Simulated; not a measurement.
The geometry is COD entry 1538200, unchecked; take it as a test cell. The listed cell was then made from it by scaling, straining or moving an atom.

NbRu: DFT, PBE, all-electron PAW with datasets made for the crystal, scalar-relativistic. What sets it apart from a plain run of this crystal: atom 2 (Ru) moved by (0.0000, 0.0000, 0.2000) Å.

Command: `dft run input.yaml --threads 1 --pin off --max-ram 2048MiB --backend cpu --events-out ev --progress --plain --runs-dir out` The run took 31 s on 1 thread of Arm Neoverse V2 (shared host), peak memory 0.8 GiB.

```yaml
crystal:
  lattice:
    - [3.0, 0.0, 0.0]
    - [0.0, 3.0, 0.0]
    - [0.0, 0.0, 3.38]
  atoms:
    - { symbol: Nb, position: [0.0, 0.0, 0.0] }
    - { symbol: Ru, position: [0.5, 0.5, 0.5591715976] }
kpoints:
  mp_grid: { grid: [11, 11, 10] }
scf:
  occupations: { method: fermi_dirac, width: 0.05 }
hamiltonian:
  xc: pbe
  pseudopotentials: { kind: all_electron, datasets: crystal }
output:
  forces: true
  stress: true
  eigenvalues: true
  efg: { contact_densities: true }
```

Output (standing set-up lines are left out):

```
hamiltonian.pseudopotentials.datasets: crystal makes datasets for this crystal and solves the spheres of its atoms anew in each pass: cutoff 300.0 eV, the density's 1200.0 eV; for an error of 0.50 meV an atom under PBE, 1.0 meV for the cell; an energy difference from a run of another recipe may be off by several times the error for the cell, under r2SCAN by more, where some 0.1 meV an atom stays at smaller errors; Nb in spheres of 1.265 Å, 13 of its electrons in bands; Ru in spheres of 1.318 Å, 16 of its electrons in bands
Pseudopotential: Nb, paw, valence charge 13, recommended cutoff 300 eV (normal), Koelling and Harmon's equation, gaussian nucleus
Pseudopotential: Ru, paw, valence charge 16, recommended cutoff 300 eV (normal), Koelling and Harmon's equation, gaussian nucleus
Basis set: ecut = 300 eV, 377 PW (Γ), exchange–correlation on 36×36×40 points (8 copies of the dense FFT grid, shifted against one another)
Symmetry: 8 space group operations
Space group: P4mm (ITA 99), of the structure as read, at distance tolerance 3.1e-5 Å
k-points: 126 of 1210 (time reversal used)
PAW one-centre angular grid: Nb, 590 points (default); XC on its mesh's 1861 points in the sphere
PAW one-centre angular grid: Ru, 590 points (default); XC on its mesh's 1865 points in the sphere
iter 1 solved again at ethr=1.15e-2 eV; its pass at ethr=1.00e-1 eV (dr2=3.33e0 eV) is discarded
SCF iter   1: F=—  HF=-227242.271342 eV  |F-HF|=—  |Δ(HF+E_count)|=         —  Δρ=1.04e-1  dr2=3.41e0  ethr=1.15e-2  ⟨swp⟩=2.3  Hψ=13353  notcnv=0
preconditioner: auto → none  [metal: Δε(μ)=0.003 eV  Ē_g=7.855 eV  σ=0.050 eV  W_gap=0.02  n_scr=6 (ndim 8)  ℏωp=24.3 eV  f_vac=0.000  D(μ)=2.29/eV (n_scr^D=26)  sad-step TF]
SCF iter   2: F=—  HF=-227241.521307 eV  |F-HF|=—  |Δ(HF+E_count)|=   7.50e-1  Δρ=6.04e-2  dr2=1.21e0  ethr=1.15e-2  ⟨swp⟩=2.0  Hψ=5292  notcnv=0
SCF iter   3: F=—  HF=-227241.374291 eV  |F-HF|=—  |Δ(HF+E_count)|=   1.47e-1  Δρ=7.14e-2  dr2=2.79e0  ethr=4.19e-3  ⟨swp⟩=3.5  Hψ=7364  notcnv=0  recentre
SCF iter   4: F=—  HF=-227241.118409 eV  |F-HF|=—  |Δ(HF+E_count)|=   2.56e-1  Δρ=2.72e-2  dr2=3.44e-1  ethr=4.19e-3  ⟨swp⟩=3.0  Hψ=6146  notcnv=0
iter 5 solved again at ethr=2.51e-5 eV; its pass at ethr=1.19e-3 eV (dr2=7.28e-3 eV) is discarded
SCF iter   5: F=—  HF=-227241.123331 eV  |F-HF|=—  |Δ(HF+E_count)|=   4.92e-3  Δρ=4.74e-3  dr2=7.16e-3  ethr=2.51e-5  ⟨swp⟩=2.2  Hψ=11151  notcnv=0  defer=1
SCF iter   6: F=—  HF=-227241.123546 eV  |F-HF|=—  |Δ(HF+E_count)|=   2.15e-4  Δρ=2.27e-3  dr2=1.15e-3  ethr=2.47e-5  ⟨swp⟩=2.0  Hψ=4557  notcnv=0
SCF iter   7: F=—  HF=-227241.123762 eV  |F-HF|=—  |Δ(HF+E_count)|=   2.16e-4  Δρ=3.82e-4  dr2=7.56e-5  ethr=3.96e-6  ⟨swp⟩=2.0  Hψ=5693  notcnv=0
SCF iter   8: F=—  HF=-227241.123748 eV  |F-HF|=—  |Δ(HF+E_count)|=   1.35e-5  Δρ=8.18e-5  dr2=2.32e-6  ethr=2.61e-7  ⟨swp⟩=3.0  Hψ=5459  notcnv=0
SCF iter   9: F=—  HF=-227241.123748 eV  |F-HF|=—  |Δ(HF+E_count)|=   6.70e-7  Δρ=2.20e-5  dr2=6.55e-8  ethr=7.98e-9  ⟨swp⟩=2.3  Hψ=4609  notcnv=0
SCF iter  10: F=-227241.123748 eV  HF=-227241.123748 eV  |F-HF|=8.47e-9  |Δ(HF+E_count)|=   2.06e-8  Δρ=4.49e-6  dr2=1.03e-8  ethr=2.26e-10  ⟨swp⟩=3.0  Hψ=5953  notcnv=0
SCF 1 converged in 10 iterations: F = -227241.123746 eV  dr2 = 1.03e-8
  Residual-converged pass: ⟨swp⟩=3.0  Hψ=4776  notcnv=0  max |occ|·‖R‖ = 5.3e-6 eV (tolerance 5.3e-6 eV)  dr2=1.06e-8  dr2_onsite=3.32e-9  max |Δocc| = 1.1e-9
  greatest PAW one-centre occupation: 0.998 electrons in one spin orbital (limit 2), on the Ru atom at site 1 (counted from 0), in its partial waves of l = 0
SCF converged after 10 iterations
Free energy (F): -227241.123746 eV
Harris-Foulkes:  -227241.123746 eV  (|F-HF|=8.47e-9)
Internal energy: -227241.104660 eV  (E = F + TS)
E sigma→0 (E₀):  -227241.114203 eV
Entropy (-TS):   -0.019086 eV (-9.543 meV/atom)
Past the cutoff: the bands carry plane waves up to 1.75 times it, of which those up to 1.5 times it add -0.000393 eV an atom, each by itself; the spheres take 0.000168 eV an atom off the energy for waves past 1.75 times it
By the cutoff:   a pressure is off by up to 0.006 GPa (1.2 times the spheres' own share and the shells' term, over an atom's volume, and 0.004 GPa: a bound that held against runs at twice the plane waves)
Past the cutoffs: a stress includes 0.0009 GPa for waves and charges beyond them, in addition to the slope of what the spheres take
In the spheres:  the bands' charges fall short by 2.7e-8 e at most (sound up to 1e-3)
Fermi energy:    23.970994 eV
--- Per-component energies (eV) ---
  The terms above E_closure are by the made datasets' own strengths, without shells solved beside the bands.
--- Forces (eV/Å), atoms counted from 1 ---
  atom   1  Nb    -0.00000000     0.00000000     1.25864857
  atom   2  Ru     0.00000000     0.00000000    -1.25865650
  max |Σ_I F_I| component: 7.93e-6 eV/Å
--- Stress (GPa, compression-positive) ---
       16.521384       0.000000      -0.000000
        0.000000      16.521384       0.000000
       -0.000000       0.000000      15.331522
  P = ⅓ Tr σ = 16.1248 GPa (161.248 kbar)
--- PAW observables at the nuclei: V_zz in 10²¹ V/m², potentials from the cell's mean, atoms counted from 1 ---
  atom   1  Nb V_zz =    +0.361932   η = 0.0000   by run symmetry: allowed
            electrostatic potential = -6148.266307 V   contact ρ = 540991.023804 e/Å³
  atom   2  Ru V_zz =    +3.153231   η = 0.0000   by run symmetry: allowed
            electrostatic potential = -6804.010120 V   contact ρ = 719538.396300 e/Å³
--- Band table (eV; the first three rows and the last of 126) ---
  k-point 0: bands = ["-48.8982", "-31.2394", "-18.9059", "-18.8600", "-18.8600", "-7.2264", "-7.0233", "-7.0233", "16.5296", "18.1225", "18.1575", "21.6677", "21.6677", "22.4193", "24.3552", "25.3315", "27.8391", "27.8391", "27.9423"]
  k-point 1: bands = ["-48.8979", "-31.2389", "-18.9083", "-18.8591", "-18.8591", "-7.2514", "-7.0244", "-7.0244", "16.7211", "18.2432", "18.2621", "21.7023", "21.7023", "22.4665", "24.1403", "25.2982", "27.4337", "27.4337", "27.8409"]
  k-point 2: bands = ["-48.8970", "-31.2377", "-18.9146", "-18.8567", "-18.8567", "-7.3164", "-7.0274", "-7.0274", "17.2671", "18.4924", "18.6457", "21.8089", "21.8089", "22.5973", "23.5731", "25.1573", "26.5517", "26.5517", "27.5716"]
  k-point 125: bands = ["-48.8652", "-31.1059", "-19.0250", "-19.0245", "-18.9149", "-7.5775", "-7.5755", "-7.3476", "20.2565", "20.4861", "20.8245", "21.0847", "21.4101", "21.4694", "23.7110", "24.5171", "27.1873", "28.2482", "31.8969"]
```

Spin polarisation is left out, and whether a magnetic state lies lower isn't shown here.
